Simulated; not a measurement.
# Al2O3: ²⁷Al NMR of the central transition

Cell: a computed structure from the Materials Project (it need not be an observed phase), taken as it stands.

```cif
data_structure
_symmetry_space_group_name_H-M 'P 1'
_symmetry_Int_Tables_number 1
_cell_length_a 3.1570
_cell_length_b 12.0167
_cell_length_c 5.2025
_cell_angle_alpha 90.000
_cell_angle_beta 105.554
_cell_angle_gamma 90.000
_cell_volume 190.14
loop_
_atom_site_label
_atom_site_type_symbol
_atom_site_fract_x
_atom_site_fract_y
_atom_site_fract_z
_atom_site_occupancy
Al1 Al 0.58025 0.83422 0.15806 1
Al2 Al 0.81894 0.56679 0.17807 1
Al3 Al 0.18106 0.06679 0.32193 1
Al4 Al 0.41975 0.33422 0.34194 1
Al5 Al 0.58025 0.66578 0.65806 1
Al6 Al 0.81894 0.93321 0.67807 1
Al7 Al 0.18106 0.43321 0.82193 1
Al8 Al 0.41975 0.16578 0.84194 1
O9 O 0.01835 0.87375 0.00607 1
O10 O 0.59637 0.69445 0.00566 1
O11 O 0.67312 0.99207 0.30987 1
O12 O 0.32688 0.49207 0.19013 1
O13 O 0.98165 0.37375 0.49393 1
O14 O 0.40363 0.19445 0.49434 1
O15 O 0.59637 0.80555 0.50566 1
O16 O 0.01835 0.62625 0.50607 1
O17 O 0.67312 0.50793 0.80987 1
O18 O 0.32688 0.00793 0.69013 1
O19 O 0.40363 0.30555 0.99434 1
O20 O 0.98165 0.12625 0.99393 1
```

Sites (sets of like atoms) are named by element and the number of their first atom in this list.

Level of theory: DFT, r2SCAN, plane waves and PAW, scalar-relativistic, 500 eV cutoff, Γ-centred 8×2×5 k-points, Fermi–Dirac smearing 0.02 eV.

²⁷Al has I = 5/2 and Q = 146.6 mb (Pyykkö 2018); at 18.8 T its Larmor frequency is ν₀ = 208.7 MHz. Only the quadrupole interaction is simulated: positions count from each site's isotropic chemical shift, and J coupling is left out, as are shift anisotropy and dipolar coupling, which fast spinning averages.

Question: Give C_Q, η, the quadrupolar product P_Q = |C_Q|(1 + η²/3)^½, the second-order isotropic shift and the breadth of the pattern (fast magic-angle spinning) for each Al site.

Answer: 

```tsv
site	first shell	C_Q (MHz)	η	P_Q (MHz)	δ_QIS (ppm)	breadth (kHz)
Al1	5 O at 1.80–2.05 Å	-6.38	0.11	6.39	-5.62	2.60
Al2	5 O at 1.80–1.98 Å	5.79	0.58	6.11	-5.14	2.49
```

δ_QIS = −(ν_Q²/30ν₀²)[I(I+1) − 3/4](1 + η²/3) × 10⁶ ppm with ν_Q = 3|C_Q|/[2I(2I−1)]; it falls as 1/B₀² in ppm, and the breadth as 1/B₀ in kHz.

With these PAW files V_zz is typically within 2 to 3 % of all-electron values, but misses above 10 % occur on Al.

Timing: a run of the calculation behind this (20 atoms in its input) needed 92 s (wall time) on one thread of Arm Neoverse V2. Launch command: `dft run input.yaml --threads 1 --pin off --max-ram 2560MiB --backend cpu --events-out ev --progress --plain --runs-dir out`. The host was shared with other jobs. The program was a development build.
